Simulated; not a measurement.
# Structure relaxation of Cr5Ge3

Method: DFT PBE, scalar-relativistic, plane waves, PAW. Cutoff 420 eV, Γ-centred k mesh, Gaussian smearing, no spin polarisation in the final step.

A relaxed cell is given with its space group left out.

```yaml
crystal:
  lattice:
    - [-4.65347, 4.65347, 2.35505]
    - [4.65347, -4.65347, 2.35505]
    - [4.65347, 4.65347, -2.35505]
  atoms:
    - { symbol: Cr, position: [0.26470, 0.42115, 0.68585] }
    - { symbol: Cr, position: [0.57885, 0.26470, 0.84355] }
    - { symbol: Cr, position: [0.73530, 0.57885, 0.31415] }
    - { symbol: Cr, position: [0.75000, 0.25000, 0.50000] }
    - { symbol: Cr, position: [0.76470, 0.07885, 0.84355] }
    - { symbol: Cr, position: [0.07885, 0.23530, 0.31415] }
    - { symbol: Cr, position: [0.42115, 0.73530, 0.15645] }
    - { symbol: Cr, position: [0.23530, 0.92115, 0.15645] }
    - { symbol: Cr, position: [0.92115, 0.76470, 0.68585] }
    - { symbol: Cr, position: [0.25000, 0.75000, 0.50000] }
    - { symbol: Ge, position: [0.66629, 0.83371, 0.50000] }
    - { symbol: Ge, position: [0.25000, 0.25000, 0.00000] }
    - { symbol: Ge, position: [0.75000, 0.75000, 0.00000] }
    - { symbol: Ge, position: [0.83371, 0.33371, 0.16741] }
    - { symbol: Ge, position: [0.16629, 0.66629, 0.83259] }
    - { symbol: Ge, position: [0.33371, 0.16629, 0.50000] }
```

The zero of energy is the elements' standard structures at the same level; no fitted shifts are applied.

(1) What space group does it have?

(2) How far does it lie from the elements in energy?

(3) Is it a metal?

Results:

(1) I4/mcm (No. 140). Conventional cell: a = 9.307 Å, c = 4.710 Å. Around Cr on Wyckoff site k (8 atoms of the primitive cell) lie 1 Cr at 2.45 Å, 6 Ge at 2.46–2.65 Å and 4 Cr at 2.77–2.83 Å (next Cr at 3.13 Å); Cr on Wyckoff site b (2 atoms of the primitive cell) has 2 Cr at 2.36 Å, 4 Ge at 2.49 Å and 8 Cr at 2.83 Å; around Ge on Wyckoff site h (4 atoms of the primitive cell) lie 6 Cr at 2.46–2.49 Å and 4 Cr at 2.65 Å; Ge on Wyckoff site a (2 atoms of the primitive cell) is coordinated by 2 Ge at 2.36 Å and 8 Cr at 2.59 Å.

(2) 0.03 eV/atom.

(3) Yes, bands cross the Fermi level on the 10×10×10 mesh.

The final run used a 10×10×10 mesh on its 16-atom cell and 0.10 eV smearing. For metals, differences of a few meV/atom aren't resolved.

Cost: 2 runs of about 22 core-minutes in all, on Intel Xeon Platinum 8259CL (Skylake/Cascade Lake) (shared hosts).